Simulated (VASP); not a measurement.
# GeSe (Fm-3m) in VASP: a series of runs, part 2 of 2

VASP 6.6.1. The steps go on from the part before.

**5. Single point, PBE, spin-orbit coupling, no magnetisation**

Contents of INCAR:

```
SYSTEM = GeSe
ALGO     = Normal         ! electronic algorithm
EDIFF    = 1E-7           ! SCF threshold, eV
ENCUT    = 250            ! plane-wave cutoff, eV
GGA      = PE             ! functional
GGA_COMPAT= .FALSE.      
ISIF     = 2              ! what is computed and relaxed
ISMEAR   = 0              ! smearing method
LASPH    = .TRUE.         ! aspherical terms in the spheres
LCHARG   = .FALSE.        ! write CHGCAR
LNONCOLLINEAR= .TRUE.         ! non-collinear magnetism
LORBIT   = 11             ! projections on sites
LREAL    = .FALSE.        ! projectors in reciprocal space
LSORBIT  = .TRUE.         ! spin-orbit coupling
LWAVE    = .FALSE.        ! write WAVECAR
MAGMOM   = 0 0 0 0 0 0    ! initial moments
NBANDS   = 36             ! bands
NELM     = 100            ! most SCF steps
PREC     = Accurate       ! precision mode
SIGMA    = 0.02           ! smearing width, eV
```

Contents of KPOINTS:

```
k-points
0
G
  9 9 9
  0 0 0
```

Contents of POSCAR:

```
GeSe
1.0
    0.0000000000      2.8084536552      2.8084536552
    2.8084536552      0.0000000000      2.8084536552
    2.8084536552      2.8084536552      0.0000000000
Se Ge
1 1
Direct
    0.5000000000      0.5000000000      0.5000000000
    0.0000000000      0.0000000000      0.0000000000
```

Potentials or basis: VASP PAW PBE potentials, release 64 (Se, Ge_d).

Started as:

```bash
$ cat potpaw_PBE.64/Se/POTCAR potpaw_PBE.64/Ge_d/POTCAR > POTCAR
$ mpirun -np 1 vasp_ncl > vasp.out
```

OUTCAR:

```text
SYSTEM = GeSe
   EDIFF = 1E-7
   ENCUT = 250
   GGA = PE
   ISIF = 2
   ISMEAR = 0
   LASPH = .TRUE.
   LNONCOLLINEAR = .TRUE.
   LORBIT = 11
   LREAL = .FALSE.
   LSORBIT = .TRUE.
   NELM = 100
   PREC = Accurate

 Found     35 irreducible k-points:

 Following reciprocal coordinates:
            Coordinates               Weight
  0.000000  0.000000  0.000000      1.000000
  0.111111  0.000000  0.000000      8.000000
  0.222222  0.000000  0.000000      8.000000
  0.333333  0.000000  0.000000      8.000000
  0.444444  0.000000  0.000000      8.000000
  0.111111  0.111111  0.000000      6.000000
   k-points           NKPTS =     35   k-points in BZ     NKDIM =     35   number of bands    NBANDS=     36
   number of dos      NEDOS =    301   number of ions     NIONS =      2
   total plane-waves  NPLWV =   8000
   dimension x,y,z NGX =    20 NGY =   20 NGZ =   20
   dimension x,y,z NGXF=    40 NGYF=   40 NGZF=   40
   ions per type =               1   1
   NGX,Y,Z   is equivalent  to a cutoff of   8.37,  8.37,  8.37 a.u.
   NGXF,Y,Z  is equivalent  to a cutoff of  16.74, 16.74, 16.74 a.u.
 SYSTEM =  GeSe
   PREC   = accura    normal or accurate (medium, high low for compatibility)
   ISTART =      0    job   : 0-new  1-cont  2-samecut
   ICHARG =      2    charge: 1-file 2-atom 10-const
   ISPIN  =      1    spin polarized calculation?
   LNONCOLLINEAR =      T non collinear calculations
   LSORBIT =      T    spin-orbit coupling
[... 326 lines left out ...]
     0.0000000     0.0000000     0.0000000     0.0000000     0.0000000     0.0000000     0.0000000
     0.0000000     0.0000000     0.0000000     0.0000000     0.0000000     0.0000000     0.0000000
     0.0000000     0.0000000     0.0000000     0.0000000     0.0000000     0.0000000     0.0000000

 Ion:    2  E_soc:     -0.0147492
 l=   1
     0.0000000    -0.0015920    -0.0015920
    -0.0015920     0.0000000    -0.0015920
    -0.0015920    -0.0015920     0.0000000
 l=   2
     0.0000000    -0.0001719     0.0000000    -0.0001719    -0.0006943
    -0.0001719     0.0000000    -0.0005207    -0.0001719    -0.0001736
     0.0000000    -0.0005207     0.0000000    -0.0005207     0.0000000
    -0.0001719    -0.0001719    -0.0005207     0.0000000    -0.0001736
    -0.0006943    -0.0001736     0.0000000    -0.0001736     0.0000000
 l=   3
     0.0000000     0.0000000     0.0000000     0.0000000     0.0000000     0.0000000     0.0000000
     0.0000000     0.0000000     0.0000000     0.0000000     0.0000000     0.0000000     0.0000000
     0.0000000     0.0000000     0.0000000     0.0000000     0.0000000     0.0000000     0.0000000
     0.0000000     0.0000000     0.0000000     0.0000000     0.0000000     0.0000000     0.0000000
     0.0000000     0.0000000     0.0000000     0.0000000     0.0000000     0.0000000     0.0000000
     0.0000000     0.0000000     0.0000000     0.0000000     0.0000000     0.0000000     0.0000000
     0.0000000     0.0000000     0.0000000     0.0000000     0.0000000     0.0000000     0.0000000

 total charge

# of ion       s       p       d       tot
------------------------------------------
    1        1.477   2.293   0.036   3.805
    2        1.352   0.710  10.043  12.105
--------------------------------------------------
tot          2.828   3.003  10.079  15.910

 magnetization (x)

# of ion       s       p       d       tot
------------------------------------------
    1        0.000   0.000   0.000   0.000
    2        0.000   0.000   0.000   0.000
--------------------------------------------------
tot          0.000   0.000   0.000   0.000

 magnetization (y)

# of ion       s       p       d       tot
------------------------------------------
    1        0.000   0.000  -0.000  -0.000
    2       -0.000   0.000   0.000  -0.000
--------------------------------------------------
tot         -0.000   0.000  -0.000  -0.000

 magnetization (z)

# of ion       s       p       d       tot
------------------------------------------
    1        0.000   0.000  -0.000  -0.000
    2        0.000   0.000   0.000   0.000
--------------------------------------------------
tot          0.000   0.000  -0.000  -0.000
```

OSZICAR:

```text
N       E                     dE             d eps       ncg     rms          rms(c)
DAV:   1     0.131062277001E+03    0.13106E+03   -0.61248E+03  3216   0.139E+03
DAV:   2     0.104550761090E+02   -0.12061E+03   -0.11428E+03  2612   0.417E+02
DAV:   3    -0.792640082563E+01   -0.18381E+02   -0.18198E+02  2912   0.977E+01
DAV:   4    -0.846867926648E+01   -0.54228E+00   -0.54182E+00  2968   0.192E+01
DAV:   5    -0.847373159296E+01   -0.50523E-02   -0.50521E-02  2844   0.193E+00    0.315E+00
DAV:   6    -0.837663627365E+01    0.97095E-01   -0.19383E-01  3408   0.370E+00    0.189E+00
DAV:   7    -0.838083631170E+01   -0.42000E-02   -0.51164E-02  2996   0.121E+00    0.936E-01
DAV:   8    -0.838279383567E+01   -0.19575E-02   -0.40356E-03  2992   0.610E-01    0.410E-01
DAV:   9    -0.838304280938E+01   -0.24897E-03   -0.30152E-04  2788   0.114E-01    0.885E-02
DAV:  10    -0.838301840781E+01    0.24402E-04   -0.26295E-04  3412   0.144E-01    0.275E-02
DAV:  11    -0.838304196230E+01   -0.23554E-04   -0.74258E-05  2828   0.620E-02    0.666E-03
DAV:  12    -0.838304263304E+01   -0.67074E-06   -0.25028E-06  2872   0.102E-02    0.153E-03
DAV:  13    -0.838304267367E+01   -0.40626E-07   -0.21268E-07  2580   0.452E-03
   1 F= -.83830427E+01 E0= -.83830427E+01  d E =-.439266E-12  mag=    -0.0000    -0.0000    -0.0000
```

stdout:

```text
POSCAR found type information on POSCAR SeGe
 POSCAR found :  2 types and       2 ions
 scaLAPACK will be used
 LDA part: xc-table for (Slater+PW92), standard interpolation
 POSCAR, INCAR and KPOINTS ok, starting setup
 FFT: planning ... GRIDC
 FFT: planning ... GRID_SOFT
 FFT: planning ... GRID
 WAVECAR not read
 entering main loop
```

Hardware: 1 thread of AMD EPYC 9R45 (Zen 5), shared host.

The run converged, but a check on its numbers failed (symmetry, net force, bounds or a known fault of this set-up), so they aren't taken as properties of the crystal.

Caveat: the cutoff lies under the usual one of these potentials, so the numbers hold a large basis-set error.
